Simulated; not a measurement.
# Lattice vibrations of Cu₃Pd at Γ at 8 GPa

All numbers below come from DFT PBEsol, scalar-relativistic, plane waves, PAW. Cutoff 420 eV, 12×12×12 k-points (Γ-centred), Fermi-Dirac smearing of 0.15 eV. No spin polarisation. Phonons by linear response, acoustic sum rule imposed.

The cell, relaxed at 8 GPa:
```yaml
crystal:
  lattice:
    - [3.60568, 0.00000, 0.00000]
    - [0.00000, 3.60568, 0.00000]
    - [0.00000, 0.00000, 3.60568]
  atoms:
    - { symbol: Cu, position: [0.00000, 0.50000, 0.50000] }
    - { symbol: Cu, position: [0.50000, 0.00000, 0.50000] }
    - { symbol: Cu, position: [0.50000, 0.50000, 0.00000] }
    - { symbol: Pd, position: [0.00000, 0.00000, 0.00000] }
```

In a metal, frequencies and elastic constants depend on the k mesh and the smearing, soft modes and shear constants most. Other phases may be more stable at this pressure.

Optical modes at Γ; i marks an imaginary frequency:
```csv
frequency (cm⁻¹),degeneracy
165,3
200,3
274,3
```

All 9 optical modes at Γ are real: no displacement of atoms at fixed cell lowers the energy to second order. Strains and modes at other wave vectors aren't tested by this run.

Timing: a run of the PBEsol phonon calculation behind this took 8.2 min of wall time on one thread of Arm Neoverse V1, with a peak memory of 2.1 GiB. Launch command: `dft run input.yaml --threads 1 --pin off --max-ram 3072MiB --backend cpu --events-out ev --progress --plain --runs-dir out`. The host was shared with other jobs. The program was a development build.
